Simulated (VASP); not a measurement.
# AlN: transport in the constant relaxation-time approximation, 8 variants

AlN, F-43m (no. 216), 2 atoms in the cell.

| Functional | Variation | Dense mesh (KPOINTS_ELPH) | Electron mobility at 300 K (cm^2/(V s)) | Hole mobility at 300 K (cm^2/(V s)) | Electrons less holes for that mobility (10^18 cm^-3) | Holes less electrons for that mobility (10^18 cm^-3) | Seebeck coefficient under electron doping at 300 K (uV/K) |
|---|---|---|---|---|---|---|---|
| PBE | as recommended | 63 × 63 × 63 | 52 | 13 | 10.00 | 10.00 | -261 |
| PBEsol | as recommended | 63 × 63 × 63 | 52 | 13 | 10.00 | 10.00 | -259 |
| LDA | as recommended | 63 × 63 × 63 | 52 | 13 | 10.00 | 10.00 | -260 |
| r2SCAN | as recommended | 63 × 63 × 63 | 51 | 13 | 10.00 | 10.00 | -261 |
| PBE | range of temperatures, another relaxation time | 63 × 63 × 63 | 103 | 26 | 10.00 | 10.00 | -261 |
| PBE | linear energy grid | 63 × 63 × 63 | 51 | 13 | 10.00 | 10.00 | -259 |
| PBE | band velocities written | 10 × 10 × 10 | 69 | 16 | 10.00 | 10.00 | -161 |
| PBE | carriers typed another way | 63 × 63 × 63 | 53 | 13 | 1.00 | 1.00 | -454 |

Limits: Conductivity, mobility and heat conductivity scale with the typed relaxation time, here the same at all temperatures, so the change of scattering with temperature is missing; convergence in the dense mesh isn't shown: a finer one can change the values by tens of percent, and electrons in a sharp valley severalfold.

## Input of the first row

INCAR:
```
SYSTEM = AlN
PREC = Accurate
ENCUT = 520
EDIFF = 1E-8
LREAL = .FALSE.
LASPH = .TRUE.
LWAVE = .FALSE.
LCHARG = .FALSE.
ALGO = Normal
NELM = 100
ISMEAR = 0
SIGMA = 0.01
EFERMI = MIDGAP
GGA = PE
ELPH_MODE = TRANSPORT
ELPH_SCATTERING_APPROX = CRTA
TRANSPORT_RELAXATION_TIME = 1E-14
ELPH_ISMEAR = -24
ELPH_SELFEN_TEMPS = 300 500 700 900
ELPH_SELFEN_CARRIER_DEN = -1e21 -1e20 -1e19 1e19 1e20 1e21
TRANSPORT_NEDOS = 2001
ELPH_FERMI_NEDOS = 2001
KPAR = 4
```

KPOINTS:
```
k-points
0
Gamma
  8 8 8
```

KPOINTS_ELPH:
```
Automatic mesh
0
Gamma
  63 63 63
  0 0 0
```

POSCAR:
```
AlN
1.0
    0.0000000000      2.1839935596      2.1839935596
    2.1839935596      0.0000000000      2.1839935596
    2.1839935596      2.1839935596      0.0000000000
Al N
1 1
Direct
    0.0000000000      0.0000000000      0.0000000000
    0.2500000000      0.2500000000      0.2500000000
```

Commands:
```
cat potpaw_PBE.64/Al/POTCAR potpaw_PBE.64/N/POTCAR > POTCAR
mpirun -np 4 vasp_std > vasp.out
```

Changes of the last row against the first:
```
- ELPH_SELFEN_CARRIER_DEN = -1e21 -1e20 -1e19 1e19 1e20 1e21
+ ELPH_SELFEN_CARRIER_DEN_RANGE = -1e21 -1e17 5 1e17 1e21 5
```

VASP 6.6.1 took 99 s on 4 cores (Intel Xeon Platinum 8375C @ 2.90GHz (Ice Lake)), a shared host.
